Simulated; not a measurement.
Input and command of a calculation (plane waves; scalar-relativistic PAW potentials unless the input names others):

```yaml
crystal:
  lattice:
    - [3.84705786, 0.0, 0.0]
    - [0.0, -3.84705786, 0.0]
    - [0.0, 0.0, -3.84705786]
  atoms:
    - { symbol: B, position: [0.0024794599, 0.0060549274, -0.0011215786] }
    - { symbol: B, position: [0.5013401262, 0.4888803571, 0.0047559253] }
    - { symbol: B, position: [0.507724997, 0.0068849194, 0.5040687556] }
    - { symbol: B, position: [0.0071419039, 0.500700634, 0.5060306495] }
    - { symbol: As, position: [0.7509359639, 0.7531544765, 0.7488419576] }
    - { symbol: As, position: [0.2489357718, 0.2574358657, 0.7446416934] }
    - { symbol: As, position: [0.2436414303, 0.7436976758, 0.2493436356] }
    - { symbol: As, position: [0.737800347, 0.2431911441, 0.2434389616] }
basis:
  ecutwfc: 420
kpoints:
  mp_grid: { grid: [6, 6, 6] }
hamiltonian:
  xc: pbe
scf:
  occupations: { method: gaussian, width: 0.05 }
  max_iter: 80
output:
  forces: true
  eigenvalues: true
  stress: true
```

```bash
dft run input.yaml --threads 2 --pin off --max-ram 5120MiB --backend cpu --events-out ev --progress --plain --runs-dir out
```

Abridged log:
```
Basis set: ecut = 420 eV, 1141 PW (Γ), exchange–correlation on 54×54×54 points (8 copies of the dense FFT grid, shifted against one another)
Bands: 44, of which v1, the nominal top of the filled ones, is band 36 counted from 1 (35 counted from 0)
Symmetry: 1 space group operations
k-points: 112 of 216 (time reversal used)
SCF iter   1: F=—  HF=-20015.863054 eV  |F-HF|=—  |Δ(HF+E_count)|=         —  Δρ=1.62e-2  dr2=1.42e-1  ethr=1.77e-3  ⟨swp⟩=7.1  Hψ=19699  notcnv=0  defer=17
SCF iter   2: F=—  HF=-20015.824869 eV  |F-HF|=—  |Δ(HF+E_count)|=   3.82e-2  Δρ=7.96e-3  dr2=3.14e-2  ethr=1.98e-4  ⟨swp⟩=2.1  Hψ=6565  notcnv=0  defer=312
SCF iter   3: F=—  HF=-20015.817379 eV  |F-HF|=—  |Δ(HF+E_count)|=   7.49e-3  Δρ=1.58e-3  dr2=9.88e-4  ethr=4.35e-5  ⟨swp⟩=2.0  Hψ=6986  notcnv=0  defer=200
automatic band count: iteration 3 solves 43 bands in place of 44: the levels show a gap, and the empty bands left out lie too high to hold charge; the band table lists the bands solved (type scf.n_extra_bands for more)
SCF iter   4: F=—  HF=-20015.817297 eV  |F-HF|=—  |Δ(HF+E_count)|=   8.24e-5  Δρ=5.06e-4  dr2=1.06e-4  ethr=1.37e-6  ⟨swp⟩=2.2  Hψ=8197  notcnv=0  defer=200
SCF iter   5: F=—  HF=-20015.817289 eV  |F-HF|=—  |Δ(HF+E_count)|=   7.38e-6  Δρ=1.12e-4  dr2=3.41e-6  ethr=1.47e-7  ⟨swp⟩=2.0  Hψ=8644  notcnv=0  defer=200
SCF iter   6: F=—  HF=-20015.817293 eV  |F-HF|=—  |Δ(HF+E_count)|=   3.60e-6  Δρ=1.48e-5  dr2=7.77e-8  ethr=1.39e-10  ⟨swp⟩=8.3  Hψ=25638  notcnv=0
SCF iter   7: F=-20015.817293 eV  HF=-20015.817293 eV  |F-HF|=2.51e-8  |Δ(HF+E_count)|=   3.93e-8  Δρ=3.88e-6  dr2=7.97e-9  ethr=1.08e-10  ⟨swp⟩=2.6  Hψ=18669  notcnv=0
SCF 1 converged in 7 iterations: F = -20015.817293 eV  dr2 = 7.97e-9
SCF converged after 7 iterations
Free energy (F): -20015.817293 eV
Harris-Foulkes:  -20015.817293 eV  (|F-HF|=2.51e-8)
Internal energy: -20015.817188 eV  (E = F + TS)
E sigma→0 (E₀):  -20015.817241 eV
Entropy (-TS):   -0.000105 eV (-0.013 meV/atom)
Fermi energy:    25.312289 eV
--- Forces (eV/Å), atoms counted from 1 ---
  atom   1  B      0.60351867     0.83560413     0.05850758
  atom   2  B     -0.81375087    -4.32088198     2.06919370
  atom   3  B     -3.38310336     2.94444483     0.43819151
  atom   4  B     -4.66079686     0.44105227     2.72455109
  atom   5  As    -0.46637049     1.55434349    -1.60105974
  atom   6  As     1.00551528     2.52027892    -1.33994074
  atom   7  As     2.42232272    -2.55173687     0.16177029
  atom   8  As     5.29263589    -1.42310611    -2.51119384
--- Stress (GPa, compression-positive) ---
      327.643919      17.145416       1.375760
       17.145416     328.128736     -24.026816
        1.375759     -24.026816     329.737152
  P = ⅓ Tr σ = 328.5033 GPa (3285.033 kbar)
```

Q: The run was meant for a cell not far from equilibrium. What is wrong with this input?

A: The fault is a lattice far too small (lattice vectors times 0.800). Setting it back cures it. The run converged all the same, with an energy at zero smearing 4.0 eV/atom above the reference's, pressure 328.50 GPa, largest force 6.029 eV/Å, gap on the mesh 0.10 eV, so convergence alone doesn't show that an input is right. A reference run of the cell with lattice vectors 4.8088 0.0000 0.0000; 0.0000 -4.8088 0.0000; 0.0000 0.0000 -4.8088 Å and the atoms in their places converged with pressure 0.61 GPa, largest force 1.794 eV/Å, gap on the mesh 0.74 eV.

It took 7.3 s on 2 threads of Intel(R) Xeon(R) 6975P-C (Granite Rapids), on a shared host, peak memory 0.48 GiB.